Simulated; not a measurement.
**Ti2AlC under changes of volume**

One of the cells (13.850 Å³/atom); the others are scaled copies at fixed shape and fractional positions:

```
Ti Al C
1.0
     3.05745    0.00000    0.00000
    -1.52872    2.64783    0.00000
     0.00000    0.00000   13.68598
Ti Al C
4 2 2
Direct
  0.33333 0.66667 0.41599
  0.66667 0.33333 0.91599
  0.66667 0.33333 0.58401
  0.33333 0.66667 0.08401
  0.66667 0.33333 0.25000
  0.33333 0.66667 0.75000
  0.00000 0.00000 0.50000
  0.00000 0.00000 0.00000
```

The cell comes from a database or a generator and needn't be the stable form of this composition.

| Property | Result |
| --- | --- |
| Program | unnamed code |
| Functional | PBEsol |
| Potentials or basis | built-in PAW |
| Cutoff | 420 eV (not typed: the program's choice for these potentials) |
| k mesh | 10 × 10 × 2 |
| Occupations | fermi-dirac, width 0.05 eV |
| Spin | no spin polarisation |

```csv
volume (Å³/atom),energy over the lowest point (meV/atom),pressure (GPa),largest force (eV/Å)
13.019,13.10,7.8,0.266
13.296,3.19,3.7,0.045
13.573,0.00,0.1,0.161
13.850,?,?,?
14.127,11.18,-6.3,0.527
14.404,24.43,-9.0,0.691
14.680,42.14,-11.4,0.843
```

Task: What does the run at 13.850 Å³/atom give?

Result: Energy over the lowest point 2.85 meV/atom; pressure -3.3 GPa; largest force 0.351 eV/Å.

Worked out: A Birch-Murnaghan fit of order 3 (a polynomial in V^(-2/3)) to the other rows has its minimum at 13.58 Å³/atom with B0 = V·E''(V) = 171 GPa and B' = 3.9 at fixed shape and positions, which overstates the stiffness. It gives 2.85 meV/atom at 13.850 Å³/atom, against the run's 2.85, and -dE/dV = -3.3 GPa, against -3.3.

Energies are extrapolated to zero smearing.

Caveats: the PAW data sets come from PBE, with cores solved anew for the run's functional, which leaves a small shift of forces and pressure.

Cost: 7 timed runs behind this (PBEsol single point; inputs of 8 atoms) needed 3 to 3.9 s of wall time each (median 3.1 s), on 4 threads of Intel Xeon Platinum 8488C (Sapphire Rapids). Launch command: `dft run input.yaml --threads 4 --pin off --max-ram 11264MiB --backend cpu --events-out ev --progress --plain --runs-dir out`. The hosts were shared, so the times are rough. The program was a development build.
